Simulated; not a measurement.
**Polymorphs of YB₄**

These are results of DFT PBE, scalar-relativistic, plane waves, PAW, not measurements. Settings: cutoff 420 eV, Γ-centred meshes spaced at most about 0.3 Å⁻¹, and about 0.25 Å⁻¹ or finer for metals (2π included), Gaussian smearing. No spin polarisation.

The zero of energy is the elements' standard structures at the same level; no fitted shifts are applied.

All energies are static (0 K, no zero-point motion). Larger cells and other orderings weren't all tried, so the list isn't exhaustive.

Invented guesses and database cells were relaxed alike, and ends that match in structure were merged. ΔE counts from the first row. Coordination counts B atoms around Y (those within 1.25 times the shortest such distance or 1.15 times the sum of covalent radii, 1.27 where that leaves under three; a plus sign parts nearer from farther groups). The ends were matched against large subsets of the Crystallography Open Database and the Materials Project, so a missing match doesn't prove that a structure is unreported.

```
#              reached from  type and space group  atoms  Å³/atom  coordination  ΔE (meV/atom)  gap on mesh (eV)                    in databases
1  a Materials Project cell      P4/mbm (No. 127)     20     10.1          Y 18              0              0.00  Materials Project, matches COD
2         Mn4N type (Pm-3m)       Pm-3m (No. 221)      5     10.3        Y 12+8           1405              0.00                        no match
3         SnI4 type (P-43m)       P-43m (No. 215)      5     13.9           Y 4           1673              0.00                        no match
4               random cell      P6/mmm (No. 191)      5     20.3           Y 8           3016              0.00                        no match
```

The lowest: Space group P4/mbm (No. 127), tetragonal, a = 7.103 Å, c = 4.021 Å. Y has 16 B at 2.73–2.86 Å and 2 B at 3.07 Å; B on a site of symmetry m is surrounded by 5 B at 1.72–1.81 Å, 1 B at 2.56 Å and 4 Y at 2.74–2.83 Å; B on a site of symmetry 4 is surrounded by 1 B at 1.63 Å, 4 B at 1.75 Å, 1 B at 2.39 Å and 4 Y at 2.73 Å; B on a site of symmetry m2m is surrounded by 3 B at 1.72–1.75 Å, 4 Y at 2.86 Å, 2 B at 3.05 Å, 2 Y at 3.07 Å and 4 B at 3.23 Å. Its energy over the elements is −0.60 eV/atom. It is a structure that the Crystallography Open Database (COD) lists.

```
Y B
1.0
     7.10313    0.00000    0.00000
     0.00000    7.10313    0.00000
     0.00000    0.00000    4.02142
Y B
4 16
Direct
  0.68220 0.18220 0.00000
  0.81780 0.68220 0.00000
  0.18220 0.31780 0.00000
  0.31780 0.81780 0.00000
  0.46152 0.32385 0.50000
  0.53848 0.67615 0.50000
  0.32385 0.53848 0.50000
  0.67615 0.46152 0.50000
  0.00000 0.00000 0.20302
  0.50000 0.50000 0.79698
  0.00000 0.00000 0.79698
  0.50000 0.50000 0.20302
  0.08692 0.58692 0.50000
  0.41308 0.08692 0.50000
  0.58692 0.91308 0.50000
  0.91308 0.41308 0.50000
  0.17615 0.03848 0.50000
  0.96152 0.17615 0.50000
  0.03848 0.82385 0.50000
  0.82385 0.96152 0.50000
```

The second: Space group Pm-3m (No. 221), cubic, a = 3.725 Å. Y is surrounded by 12 B at 2.63 Å and 8 B at 3.23 Å; B on a site of symmetry m-3m has 6 B at 1.86 Å; B on a site of symmetry 4/mmm has 2 B at 1.86 Å, 4 Y at 2.63 Å and 8 B at 2.63 Å. Counting B atoms around Y, the first has Y 18 and the second has Y 12+8. The first and the second both hold B–B bonds in all directions. Cells relaxed within their symmetry can be saddle points. Some types were kept out of the candidates beforehand, so the set may lack a known form.
